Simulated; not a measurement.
# TaCuN2: the effect of functional

The system is TaCuN2.

```
Ta Cu N
1.0
     1.56800    0.90529    5.81267
    -1.56800    0.90529    5.81267
     0.00000   -1.81057    5.81267
Ta Cu N
1 1 2
Direct
  0.50000 0.50000 0.50000
  0.00000 0.00000 0.00000
  0.88100 0.88100 0.88100
  0.11900 0.11900 0.11900
```

Alike in all runs:

```yaml
Program: an electronic-structure code
Task: band structure
Potentials_or_basis: all-electron LAPW, scalar-relativistic
Basis_error_allowed: 0.002 eV/atom
k_mesh: 10 × 10 × 10
Occupations: fermi-dirac, width 0.05 eV
Spin: no spin polarisation
```

```tsv
functional	cutoff	gap on the mesh (eV)	pressure (GPa)	largest force (eV/Å)
PBEsol	414 eV (chosen from the basis error)	0.94	17.3	6.38
LDA	415 eV (chosen from the basis error)	0.92	12.3	6.28
r2SCAN	415 eV (chosen from the basis error)	?	?	?
```

What does the run with functional r2SCAN give?

gap on the mesh 1.32 eV; pressure 20.7 GPa; largest force 6.69 eV/Å.

Caveats: spin-orbit coupling is left out, which moves the levels of the heavy elements; forces of over 1 eV/Å show positions far from the minimum, so gaps and moduli don't describe the material at rest.

A k mesh can miss the band edges.

Wall time of the runs with 4 atoms in the input: PBEsol band structure, 35 s; LDA band structure, 44 s; r2SCAN band structure, 45 s. They ran on 2 threads of Intel Xeon 6975P-C (Granite Rapids). This isn't a like-for-like benchmark. The hosts were shared with other jobs. The program was a development build.
